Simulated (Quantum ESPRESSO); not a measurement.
**AlCu3 in Quantum ESPRESSO: convergence with density cutoff**

Input of the first run (density cutoff 220 Ry); the others differ in this setting and in those tied to it:

The input pw.in:

```
&CONTROL
  calculation = 'scf'
  prefix = 'pwscf'
  outdir = './tmp'
  pseudo_dir = './pseudo'
  tprnfor = .true.
  tstress = .true.
  disk_io = 'nowf'
/
&SYSTEM
  ibrav = 0
  nat = 4
  ntyp = 2
  ecutwfc = 55
  ecutrho = 220
  nbnd = 26
  occupations = 'smearing'
  smearing = 'gaussian'
  degauss = 0.00367493
/
&ELECTRONS
  conv_thr = 8d-10
  electron_maxstep = 120
  mixing_beta = 0.5
/
ATOMIC_SPECIES
Cu    63.5460 Cu.paw.z_11.ld1.psl.v1.0.0-low.upf
Al    26.9815 Al.pbe-n-kjpaw_psl.1.0.0.UPF
CELL_PARAMETERS angstrom
   0.0000000000    2.8880109880    2.8880109880
   2.8880109880    0.0000000000    2.8880109880
   2.8880109880    2.8880109880    0.0000000000
ATOMIC_POSITIONS crystal
Cu     0.7500000000    0.7500000000    0.7500000000
Cu     0.2500000000    0.2500000000    0.2500000000
Cu     0.5000000000    0.5000000000    0.5000000000
Al     0.0000000000    0.0000000000    0.0000000000
K_POINTS automatic
8 8 8 0 0 0
```

Potentials or basis: SSSP 1.3 efficiency PBE.

The run is started by

```bash
$ OMP_NUM_THREADS=1 pw.x -in pw.in > pw.out
```

The cell comes from a database or a generator and needn't be the stable form of this composition.

Hardware: 1 thread of Arm Neoverse V1 (shared host).

```csv
density cutoff,"energy less the tightest run, at zero smearing (meV/atom)",SCF cycles,CPU time (s),peak memory (GiB)
220 Ry,-0.04,10,54,0.12
275 Ry,-0.09,10,56,0.15
330 Ry,-0.02,10,58,0.18
385 Ry,-0.08,10,76,0.2
440 Ry,-0.02,10,73,0.24
550 Ry,-0.01,10,74,0.31
660 Ry,-0.01,10,71,0.39
880 Ry,0.00,10,79,0.57
```

Against the tightest run, the energy stays within 1 meV/atom from 220 Ry on. The tightest run that finished is the yardstick and may itself not be fully converged.

Quantum ESPRESSO was version 7.5.
